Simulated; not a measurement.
Al3Cu:

```
Cu Al
1.0
     2.77841    0.00000    0.00000
     0.00000    2.77841    0.00000
     0.00000    0.00000    7.51340
Cu Al
1 3
Direct
  0.00000 0.00000 0.00000
  0.50000 0.50000 0.77388
  0.50000 0.50000 0.22612
  0.00000 0.00000 0.50000
```

The cell comes from a database or a generator and needn't be the stable form of this composition.

```yaml
Program: an electronic-structure code
Task: single point
Functional: PBE
Potentials_or_basis: built-in PAW
Cutoff: "420 eV (not typed: the program's choice for these potentials)"
k_mesh: 10 × 10 × 4
Occupations: fermi-dirac, width 0.05 eV
Spin: no spin polarisation
```

On this cell: pressure 4.0 GPa; largest force 0.066 eV/Å; band gap on the k mesh none (metal or under the smearing width).

The same run follows on a disturbed copy (atoms moved at random, drawn with an rms of 0.05 Å):

```
Cu Al
1.0
     2.77841    0.00000    0.00000
     0.00000    2.77841    0.00000
     0.00000    0.00000    7.51340
Cu Al
1 3
Direct
  0.99047 0.00678 0.99577
  0.49501 0.49918 0.77187
  0.50029 0.49998 0.23068
  0.00447 0.99440 0.49774
```

Task: What does the disturbed cell give?

Result: The energy (extrapolated to zero smearing) moves by +3.9 meV/atom; pressure 3.9 GPa; largest force 0.448 eV/Å; band gap on the k mesh none (metal or under the smearing width).

Forces in eV/Å, atoms in the order of the input:
```
Cu   0.050 -0.057  0.226
Al   0.000  0.030  0.076
Al  -0.028  0.010 -0.447
Al  -0.023  0.017  0.145
```

Stress tensor (GPa, compression positive):
```
 3.23 -0.01 -0.03
-0.01  3.23 -0.02
-0.03 -0.02  5.15
```

Of two timed runs behind this (PBE single point; inputs of 4 atoms), the shorter took 1.4 s of wall time and the longer 7.2 s, on 2 threads of Arm Neoverse V2. Launch command: `dft run input.yaml --threads 2 --pin off --max-ram 5120MiB --backend cpu --events-out ev --progress --plain --runs-dir out`. The hosts were shared, and the program was a development build.
